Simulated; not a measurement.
All numbers below come from DFT PBE, scalar-relativistic, plane waves, PAW. All cells share a 420 eV cutoff and Γ-centred k meshes spaced about 0.3 Å⁻¹ or finer (0.25 for metals, 2π included). No spin polarisation. Cell and atoms relax within the symmetry of the start, first on a coarse mesh.

One candidate of a structure search for BaGa₂H₂ was a random cell (Cmm2), with a guessed size:

```cif
data_structure
_symmetry_space_group_name_H-M 'P 1'
_symmetry_Int_Tables_number 1
_cell_length_a 4.9182
_cell_length_b 4.9182
_cell_length_c 4.3155
_cell_angle_alpha 90.000
_cell_angle_beta 90.000
_cell_angle_gamma 124.605
_cell_volume 85.92
loop_
_atom_site_label
_atom_site_type_symbol
_atom_site_fract_x
_atom_site_fract_y
_atom_site_fract_z
_atom_site_occupancy
Ba1 Ba 0.00000 0.00000 0.02962 1
Ga1 Ga 0.66749 0.33251 0.96690 1
Ga2 Ga 0.33251 0.66749 0.96690 1
H1 H 0.60096 0.60096 0.90365 1
H2 H 0.39904 0.39904 0.90365 1
```

Question: What does it relax into?

Answer: It goes from Cmm2 at 17.2 Å³/atom to Cmmm at 19.8 Å³/atom. Conventional cell: a = 5.604 Å, b = 8.830 Å, c = 4.009 Å. Ba has 4 H at 2.62 Å and 4 Ga at 3.52 Å; Ga is surrounded by 2 H at 1.88 Å, 3 Ga at 3.04–3.12 Å, 2 H at 3.35 Å and 2 Ba at 3.52 Å; H has 2 Ga at 1.88 Å, 1 H at 2.23 Å and 2 Ba at 2.62 Å.

```
Ba Ga H
1.0
     2.80177   -4.41524    0.00000
     2.80177    4.41524    0.00000
     0.00000    0.00000    4.00859
Ba Ga H
1 2 2
Cartesian
  0.0000 0.0000 2.0043
  2.8018 -1.5191 0.0000
  2.8018 1.5191 0.0000
  3.9173 0.0000 0.0000
  1.6863 0.0000 0.0000
```

Question: How far does this end lie above the lowest BaGa₂H₂ cell of the search, and what is that cell?

Answer: It lies 0.31 eV/atom above the lowest cell, into which a cell as deposited in COD also relaxes. Space group P-3m1 (No. 164), trigonal, a = 4.553 Å, c = 4.943 Å. Ba has 6 H at 2.70 Å and 12 Ga at 3.51–3.71 Å; Ga is surrounded by 1 H at 1.70 Å, 3 Ga at 2.64 Å, 4 H at 3.24–3.30 Å and 6 Ba at 3.51–3.71 Å; H is surrounded by 1 Ga at 1.70 Å and 3 Ba at 2.70 Å. Counting H atoms around Ba and Ga (those within 1.25 times the shortest such distance or 1.15 times the sum of covalent radii), the guess's end has Ba 4, Ga 2 and the lowest cell has Ba 6, Ga 1. The lowest cell has 17.7 Å³/atom and no gap on its mesh; the guess's end has none either.

With hydrogen, zero-point motion can shift such differences by 10 meV/atom or more. The guess's end is held by its symmetry and can be a saddle point. Forms with larger cells weren't tried and may lie lower. Some structure types and database cells were kept out of the candidates from the start, so a known form may be missing.

Run times: 5 of the runs behind this (PBE cell relaxation; inputs of 5 atoms) took 49 s to 1.9 min of wall time each (median 62 s), on one thread of Arm Neoverse V2. Launch command: `dft run input.yaml --threads 1 --pin off --max-ram 2560MiB --backend cpu --events-out ev --progress --plain --runs-dir out`. The hosts were shared with other jobs. The program was a development build.
